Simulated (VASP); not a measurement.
## CuCl2: single point with PBE

The system is CuCl2.

```
Cu Cl
1.0
    -2.25486    2.25486    6.85990
     2.25486   -2.25486    6.85990
     2.25486    2.25486   -6.85990
Cu Cl
1 2
Direct
  0.00000 0.00000 0.00000
  0.00000 0.50000 0.50000
  0.50000 0.00000 0.50000
```

Measurements of this composition are mostly on another form, of space group No. 12.

```
Program                : VASP 6.6.1
Task                   : single point
Functional             : PBE
Potentials or basis    : VASP PAW PBE potentials, release 64 (Cu, Cl)
Cutoff                 : 520 eV
k mesh                 : 8 × 8 × 8
Occupations            : fermi-dirac, width 0.05 eV
Spin                   : no spin polarisation
Further INCAR settings : ALGO = Normal; EDIFF = 1e-07; NBANDS = 20
```

The pressure is 0.3 GPa and the band gap on the k mesh is none (metal or under the smearing width).

Stress tensor (GPa, compression positive):
```
 0.46  0.00  0.00
 0.00  0.46  0.00
 0.00  0.00 -0.04
```

Levels at points of the mesh, in eV from the Fermi level:
```tsv
k point	band 11	band 12	band 13	band 14	band 15	band 16
(0.00, 0.00, 0.00)	-0.98	-0.67	-0.67	3.23	5.76	7.93
(0.50, 0.00, 0.00)	-0.54	-0.43	-0.34	6.47	6.55	8.04
(0.50, 0.50, 0.00)	-0.32	0.21	1.95	5.37	8.26	8.40
(0.50, 0.50, 0.50)	-0.98	-0.67	-0.67	3.30	6.06	7.33
```

Run time: 8.4 min on 1 thread of AMD EPYC 7R43 64-Core Processor (Zen 3), with other jobs on the host, peak memory 0.47 GiB.

Caveat: an odd number of electrons without spin polarisation forces a metal; a magnetic or distorted state may lie lower; the run has no spin polarisation; semilocal functionals often make such compounds metallic where correlation or magnetic order opens a gap, which also shifts bond lengths. With open d or f shells a metallic result of PBE can be an artefact of self-interaction; +U or a hybrid may open a gap.
